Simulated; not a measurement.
## CdO2 under changes of volume

One of the cells (14.470 Å³/atom); the others are scaled copies at fixed shape and fractional positions:

```
Cd O
1.0
     3.47623    0.00000    0.00000
    -1.73811    3.01050    0.00000
     0.00000    0.00000    4.14808
Cd O
1 2
Direct
  0.00000 0.00000 0.00000
  0.33333 0.66667 0.24422
  0.66667 0.33333 0.75578
```

The cell comes from a database or a generator and needn't be the stable form of this composition.

```yaml
Program: an electronic-structure code
Functional: PBE
Potentials_or_basis: built-in PAW
Cutoff: "420 eV (not typed: the program's choice for these potentials)"
k_mesh: 9 × 9 × 7
Occupations: fermi-dirac, width 0.05 eV
Spin: no spin polarisation
```

| volume (Å³/atom) | energy over the lowest point (meV/atom) | pressure (GPa) | largest force (eV/Å) |
| --- | --- | --- | --- |
| 13.602 | 0.00 | -0.3 | 0.246 |
| 13.891 | ? | ? | ? |
| 14.181 | 8.46 | -3.9 | 0.013 |
| 14.470 | 17.15 | -5.4 | 0.090 |
| 14.760 | 28.41 | -6.7 | 0.186 |
| 15.049 | 41.86 | -7.9 | 0.275 |
| 15.338 | 57.20 | -8.9 | 0.357 |

Task: What does the run at 13.891 Å³/atom give?

Result: Energy over the lowest point 2.61 meV/atom; pressure -2.3 GPa; largest force 0.125 eV/Å.

Worked out: A Birch-Murnaghan fit of order 3 (a polynomial in V^(-2/3)) to the other rows has its minimum at 13.54 Å³/atom, just outside them, with B0 = V·E''(V) = 99 GPa and B' = 5.0 at fixed shape and positions, which overstates the stiffness. It gives 2.59 meV/atom at 13.891 Å³/atom, against the run's 2.61, and -dE/dV = -2.4 GPa, against -2.3.

Energies are extrapolated to zero smearing.

Timing: 7 timed runs behind this (PBE single point; inputs of 3 atoms) needed 1.9 to 3 s of wall time each (median 2.5 s), on one thread of Intel Xeon at 2.3 GHz. Launch command: `dft run input.yaml --threads 1 --pin off --max-ram 3584MiB --backend cpu --events-out ev --progress --plain --runs-dir out`. The hosts were shared, so the times are rough. The program was a development build.
